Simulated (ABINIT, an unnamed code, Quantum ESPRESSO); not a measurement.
Ti2C: programs and potentials compared

```
Ti C
1.0
     1.54070    0.88952    4.81377
    -1.54070    0.88952    4.81377
     0.00000   -1.77905    4.81377
Ti C
2 1
Direct
  0.75055 0.74641 0.76767
  0.26102 0.24911 0.22801
  0.50743 0.50299 0.49578
```

The cell comes from a database or a generator and needn't be the stable form of this composition.

Atoms were shifted at random by some hundredths of an Å from the given cell, which wasn't relaxed again for these runs.

Alike in all runs: task single point; functional PBEsol; k mesh 10 × 10 × 10; occupations fermi-dirac, width 0.05 eV; no spin polarisation; no spin-orbit coupling. Pressure is positive in compression and, in plane waves, holds the error of the finite cutoff.

| program and potentials | plane-wave cutoff (eV) | notes | band gap (eV) | pressure (GPa) | largest force (eV/Å) |
| --- | --- | --- | --- | --- | --- |
| ABINIT, PseudoDojo NC SR PBEsol v0.4.1 standard | 1143 | - | no gap | -4.35 | 0.646 |
| unnamed code, all-electron LAPW, scalar-relativistic | - | - | no gap | -4.51 | 0.649 |
| Quantum ESPRESSO, GBRV 1.5 PBEsol | 612 | - | no gap | -4.52 | 0.649 |

Force on atom 1 (Ti), eV/Å:

| program and potentials | x | y | z |
| --- | --- | --- | --- |
| ABINIT, PseudoDojo NC SR PBEsol v0.4.1 standard | 0.028 | 0.575 | 0.291 |
| unnamed code, all-electron LAPW, scalar-relativistic | 0.027 | 0.572 | 0.306 |
| Quantum ESPRESSO, GBRV 1.5 PBEsol | 0.028 | 0.574 | 0.302 |

None finds a gap. The pressure spans -4.52 (Quantum ESPRESSO, GBRV 1.5 PBEsol) to -4.35 GPa (ABINIT, PseudoDojo NC SR PBEsol v0.4.1 standard), with all-electron results at -4.51.

Differences between rows come from potentials, basis sets and numerical settings, since the functional is the same but for its coding. Runs on potential files found faulty are left out.

Wall time of the runs with 3 atoms in the input: PBEsol single point in the unnamed code, 2.7 min on 2 threads of Intel Xeon Platinum 8259CL (Skylake/Cascade Lake). Each time covers all that its run computed. The hosts were shared with other jobs. The unnamed code was a development build. The version of Quantum ESPRESSO was 7.5.
